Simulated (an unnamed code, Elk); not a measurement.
## ScCu: levels along high-symmetry lines

```
CELL_PARAMETERS angstrom
3.24087 0.00000 0.00000
0.00000 3.24087 0.00000
0.00000 0.00000 3.24087
ATOMIC_POSITIONS crystal
Sc 0.50000 0.50000 0.50000
Cu 0.00000 0.00000 0.00000
```

Atoms are numbered in the order listed.

The cell is the one relaxed in the Materials Project (mp-1169), not relaxed further here; entries there can be hypothetical.

Method: DFT, PBE, all-electron APW+lo, Dirac cores, scalar-relativistic bands with second-variational spin-orbit coupling (Elk 11.2.3 with local patches).

Sampling and basis: a Γ-centred 10×10×10 k mesh, Fermi–Dirac smearing of 0.0544 eV, R·Kmax = 8 on the mean sphere radius, lmax = 10, no spin polarisation; the unnamed code's LAPW agrees with Elk's plain run of this crystal in finding no gap (where the two part, Elk's levels and gaps are left out); second-variational spin–orbit splittings of p shells run somewhat low.

Points in fractions of the reciprocal vectors of this cell: Γ (0, 0, 0), X (0, 0.5, 0), M (0.5, 0.5, 0), R (0.5, 0.5, 0.5). The path joins them by straight lines in the order Γ–X–M–Γ–R–X–R–M; legs that retrace an earlier one aren't tabulated. Energies are in eV from the Fermi level.

(1) List the levels at X between -8 and 6 eV.

(2) List the levels at M between -8 and 6 eV.

(3) List the levels at Γ between -8 and 6 eV.

(4) What is the band gap?

## Answers

(1) -4.34 (×2), -3.46 (×2), -3.30 (×2), -3.15 (×2), -3.03 (×2), -2.83 (×2), -2.05 (×2), 0.31 (×2), 1.41 (×2), 1.44 (×2), 3.13 (×2), 4.31 (×2).

(2) -4.23 (×2), -3.94 (×2), -3.35 (×2), -3.26 (×2), -2.61 (×2), -1.77 (×2), 0.13 (×2), 0.15 (×2), 0.94 (×2), 2.57 (×4), 3.90 (×2).

(3) -7.14 (×2), -3.86 (×4), -3.01 (×4), -2.86 (×2), 0.56 (×4), 3.22 (×4), 3.25 (×2).

(4) none: bands cross the Fermi level, a metal.

Wall time with 2 atoms in the input: unnamed code, 16 s, on one thread (processor not recorded). Time covers all that its run computed. The unnamed code was a development build.
